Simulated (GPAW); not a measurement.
# Bi2Te2Se (R-3m) in GPAW: notebook, part 2 of 2

GPAW 26.7.0.

## 4. Dielectric tensor, PBE

This run uses another cell than the first one, of 33.56 Å³/atom, 1.043 times its volume.

File run.py:

```python
import numpy as np
from ase.dft.bandgap import bandgap
from ase.io import read, write
from gpaw import GPAW, PW
from gpaw.response.df import DielectricFunction

atoms = read('Bi2Te2Se.xyz')

calc = GPAW(mode=PW(500),
            xc='PBE',
            kpts={'size': (6, 6, 6), 'gamma': True},
            occupations={'name': 'fermi-dirac', 'width': 0.001},
            nbands=39,
            convergence={'density': 1e-06},
            maxiter=150,
            txt='gpaw.txt')
atoms.calc = calc
energy = atoms.get_potential_energy()
calc.write('gs.gpw')
write('result.traj', atoms)
print(f'Energy: {energy:.6f} eV')
print('Fermi level:', round(calc.get_fermi_level(), 4), 'eV')
print(f'Gap: {bandgap(calc)[0]:.4f} eV, direct: {bandgap(calc, direct=True)[0]:.4f} eV')

for size in [(5, 5, 5)]:
    name = 'x'.join(str(n) for n in size)
    dense = calc.fixed_density(kpts={'size': size, 'gamma': True},
                               nbands=70, convergence={'bands': 64, 'eigenstates': 1e-7},
                               update_fermi_level=True, txt=f'dense-{name}.txt')
    dense.write(f'{name}.gpw', mode='all')
    df = DielectricFunction(f'{name}.gpw', frequencies=np.array([0.0]), hilbert=False, eta=0.001,
                            ecut=80, nbands=64, intraband=False, txt=f'df-{name}.txt')
    for xc in ['RPA']:
        for direction in ['x', 'y', 'z', [0, 1, 1], [1, 0, 1], [1, 1, 0]]:
            e0, e = df.get_macroscopic_dielectric_constant(xc=xc, direction=direction)
            print(f'{name} {xc} {direction}: {e0:.4f} without, {e:.4f} with local fields')
```

File Bi2Te2Se.xyz:

```xyz
5
Lattice="2.1464651786 1.2392622487 10.5145250113 -2.1464651786 1.2392622487 10.5145250113 0.0000000000 -2.4785244974 10.5145250113" Properties=species:S:1:pos:R:3 pbc="T T T"
Bi     0.0000000000      0.0000000000     12.3562883263
Bi     0.0000000000      0.0000000000     19.1872867076
Te     0.0000000000      0.0000000000     24.6167595737
Te     0.0000000000      0.0000000000      6.9268154602
Se     0.0000000000      0.0000000000      0.0000000000
```

Potentials or basis: GPAW PAW data sets (gpaw-data 1.2.1), pw.

On the command line:

```sh
> OMP_NUM_THREADS=1 python run.py
```

gpaw.txt:

```text
__  _  _
 | _ |_)|_||  |
 |__||  | ||/\| - 26.7.0

Input parameters:
  mode=PW(ecut=500.0),
  convergence={'density': 1e-06},
  kpts=MonkhorstPack(size=(6, 6, 6), gamma=True),
  maxiter=150,
  nbands=39,
  occupations=Occupations(name='fermi-dirac', width=0.001),
  xc=XC(name='PBE')

Diagonalizing LCAO Hamiltonian
Converting LCAO to pw mode

       Te

       Bi

       Bi

       Te

       Se

Atoms  # Å, Bohr magnetons
|   | symbol |        x |        y |         z |    initial magnetic moments |
|---|--------|----------|----------|-----------|-----------------------------|
| 0 |     Bi | 0.000000 | 0.000000 | 12.356288 | ( 0.0000,  0.0000,  0.0000) |
| 1 |     Bi | 0.000000 | 0.000000 | 19.187287 | ( 0.0000,  0.0000,  0.0000) |
| 2 |     Te | 0.000000 | 0.000000 | 24.616760 | ( 0.0000,  0.0000,  0.0000) |
| 3 |     Te | 0.000000 | 0.000000 |  6.926815 | ( 0.0000,  0.0000,  0.0000) |
| 4 |     Se | 0.000000 | 0.000000 |  0.000000 | ( 0.0000,  0.0000,  0.0000) |

Unit cell  # Å
| periodic |         x |         y |         z |   lengths |    angles |
|----------|-----------|-----------|-----------|-----------|-----------|
|      yes |  2.146465 |  1.239262 | 10.514525 | 10.802700 | 22.921560 |
|      yes | -2.146465 |  1.239262 | 10.514525 | 10.802700 | 22.921560 |
|      yes |  0.000000 | -2.478524 | 10.514525 | 10.802700 | 22.921560 |

Number of symmetries: 12
Symmetry operations  # r_c * U_cc + t_c -> r_c
|    | kind |            matrix            |
|----|------|------------------------------|
|  0 |  E   |  1, 0, 0,  0, 1, 0,  0, 0, 1 |
[... 149 lines left out ...]
  Fourier metric: weight=20.0, sigma=0.015

occupation numbers:
  Fermi-Dirac:
    width: 0.0010  # eV

poisson solver:
  ecut: 4000.0  # eV

xc functional:
  name: PBE with 2 nearest neighbor stencil

convergence criteria:
- Maximum integral of absolute [dens]ity change: 1e-06 electrons / valence electron
- Maximum [total energy] change in last 3 cyles: 0.0005 eV / valence electron
- Maximum integral of absolute [eigenst]ate change: 4e-08 eV^2 / valence electron
maximum number of iterations: 150

SCF iterations
|iter     | |      energy | eigst |  dens |
|---------|-|-------------|-------|-------|
|iter:   1| |  -21.026455 | +0.01 |       |
|iter:   2| |  -20.994300 | -1.98 | -1.26 |
|iter:   3| |  -20.927945 | -2.43 | -1.32 |
|iter:   4| |  -20.737845 | -2.97 | -1.51 |
|iter:   5| |  -20.718698 | -3.61 | -1.84 |
|iter:   6| |  -20.719669c| -4.19 | -2.29 |
|iter:   7| |  -20.719791c| -5.40 | -3.32 |
|iter:   8| |  -20.719824c| -5.79 | -3.73 |
|iter:   9| |  -20.719825c| -6.95 | -4.47 |
|iter:  10| |  -20.719825c| -7.95c| -4.86 |
|iter:  11| |  -20.719825c| -8.23c| -5.49 |
|iter:  12| |  -20.719825c| -8.77c| -6.36c|

Converged in 12 steps
Energy contributions relative to reference atoms: (reference = -1605381.664903)

Energy contributions:
  Kinetic:          63.358746
  Coulomb:         -60.889001
  Zero:             -2.734879
  External:          0.000000
  Xc:              -20.454692
  Entropy:          -0.000000
  Spinorbit:         0.000000
  ----------------------------
  Free energy:     -20.719825
  Extrapolated:    -20.719825

dipole moment: (0.000000, 0.000000, -116.121354)  # |e|*Ang

Fermi level: 5.533
Eigenvalues  # (at kpt = [0.000, 0.000, 0.000])
| band index |      eig [eV] | occ [0-2] |
|------------|---------------|-----------|
|          0 |       -17.915 |     2.000 |
|        ... |               |           |
|         16 |         3.343 |     2.000 |
|         17 |         3.343 |     2.000 |
|         18 |         3.412 |     2.000 |
|         19 |         4.064 |     2.000 |
|         20 |         4.064 |     2.000 |
|         21 |         4.469 |     2.000 |
[... 8 lines left out ...]
|         30 |        10.970 |     0.000 |
|         31 |        11.677 |     0.000 |
|        ... |               |           |
|         38 |        13.404 |     0.000 |

Gap: 0.434 eV
Transition (v -> c):
  (s=0, k=0, n=23, [0.00, 0.00, 0.00]) -> (s=0, k=0, n=24, [0.00, 0.00, 0.00])
No difference between direct/indirect transitions
# Writing to gs.gpw (mode='')
```

stdout:

```text
<dir> UserWarning: The angles between your unit-cell vectors are 22.9, 22.9 and 22.9 degrees.  Results may be wrong!  Please Niggli-reduce your unit-cell so that the angles are closer to 90 degrees:

  from ase.build import niggli_reduce
  niggli_reduce(atoms)

  warnings.warn(
Energy: -20.719825 eV
Fermi level: 5.5334 eV
Gap: 0.4335 eV, direct: 0.4335 eV
5x5x5 RPA x: 25.7225 without, 22.9282 with local fields
5x5x5 RPA y: 25.7225 without, 22.9282 with local fields
5x5x5 RPA z: 24.6547 without, 15.6848 with local fields
5x5x5 RPA [0, 1, 1]: 25.1886 without, 19.3065 with local fields
5x5x5 RPA [1, 0, 1]: 25.1886 without, 19.3065 with local fields
5x5x5 RPA [1, 1, 0]: 25.7225 without, 22.9282 with local fields
```

Results:

- Free energy: -20.7198 eV
- Band gap on the k mesh: 0.43 eV, direct
- Electronic dielectric tensor (diagonal): 22.93, 22.93, 15.68

Electronic dielectric tensor:
```
22.93  0.00  0.00
 0.00 22.93  0.00
 0.00  0.00 15.68
```

Caveat: the gap is small at this level, which inflates the dielectric constant; the long-wavelength limit can be off by a per cent or two; spin-orbit coupling is left out, which as a rule narrows the gap of such compounds by several tenths of an eV; an odd mesh through Γ misses points on the zone boundary, where band edges often lie; the program warned that so skewed a cell can give wrong results.
